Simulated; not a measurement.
# Two states of GdTiGe

```
Ti Ge Gd
1.0
     4.11346    0.00000    0.00000
     0.00000    4.11346    0.00000
     0.00000    0.00000    7.80941
Ti Ge Gd
2 2 2
Direct
  0.75000 0.25000 0.00000
  0.25000 0.75000 0.00000
  0.25000 0.25000 0.23700
  0.75000 0.75000 0.76300
  0.25000 0.25000 0.65200
  0.75000 0.75000 0.34800
```

Single point with PBE. Cutoff 420 eV, PAW datasets, 6×6×3 Γ-centred k mesh, gaussian filling (width 0.246 eV).

State A: Ti1 down, Ti2 down, Gd5 up, Gd6 up (collinear spin). State B: Gd5 up, Gd6 down (collinear spin).

**Question.** Which state is lower, and how do they differ?

**Answer.** State A is lower by 29.8 meV an atom at zero smearing; in free energy at this smearing B lies +23.7 meV an atom from A.

```json
{"state": "A", "free energy (meV/atom)": "0.0", "largest moment in a small sphere (μB)": "7.14", "net moment (μB/cell)": "13.97", "gap on mesh (eV)": "metal", "pressure (GPa)": "-1.9", "largest force (eV/Å)": "0.12"}
{"state": "B", "free energy (meV/atom)": "23.7", "largest moment in a small sphere (μB)": "7.01", "net moment (μB/cell)": "0.00", "gap on mesh (eV)": "metal", "pressure (GPa)": "-1.9", "largest force (eV/Å)": "0.29"}
```

Origin: a database entry at a rescaled volume. Caveats: wide smearing; f shells without a U or exact exchange are poorly placed.

Run times: of two timed runs behind this (inputs of 6 atoms), the shorter took 62 s of wall time and the longer 92 s, on one thread (processor not recorded). The program was a development build.
